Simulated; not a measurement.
Space group Fd-3m:1 (No. 227). a = 7.940 Å, b = 7.940 Å, c = 7.940 Å, α = 90.00°, β = 90.00°, γ = 90.00°
```
atom site symmetry x y z
  Na    8a      -43m  0.5000  0.0000  0.5000
  Au   16d      .-3m  0.1250  0.6250  0.1250
```

Equation of state of this NaAu₂ structure (not necessarily the ground state), with shape and atoms relaxed at each volume where symmetry leaves them free. It has no gap at any of these volumes. All numbers below come from DFT PBE, scalar-relativistic, plane waves, PAW.

Settings: cutoff 420 eV, Γ-centred mesh 8×8×8 on the computed 6-atom cell, Gaussian smearing of 0.10 eV; no spin polarisation.

| V (Å³/atom) | E − E(largest V) (meV/atom) | P (GPa) |
| --- | --- | --- |
| 18.355 | 52.00 | 13.23 |
| 18.981 | 9.06 | 8.91 |
| 19.607 | -18.58 | 5.35 |
| 20.233 | -33.59 | 2.42 |
| 20.858 | -38.22 | 0.01 |
| 21.484 | -34.31 | -1.97 |
| 22.110 | -23.36 | -3.60 |
| 22.944 | 0.00 | -5.31 |

Task: Fit a third-order Birch–Murnaghan equation to E(V).

Result: V0 = 20.86 Å³/atom, B0 = 73 GPa, B0' = 5.5.

Spin-orbit coupling is left out, which matters for the bands of heavy elements.

Cost: 8 runs of about 1.8 core-minutes in all, on Arm Neoverse V2 (shared hosts).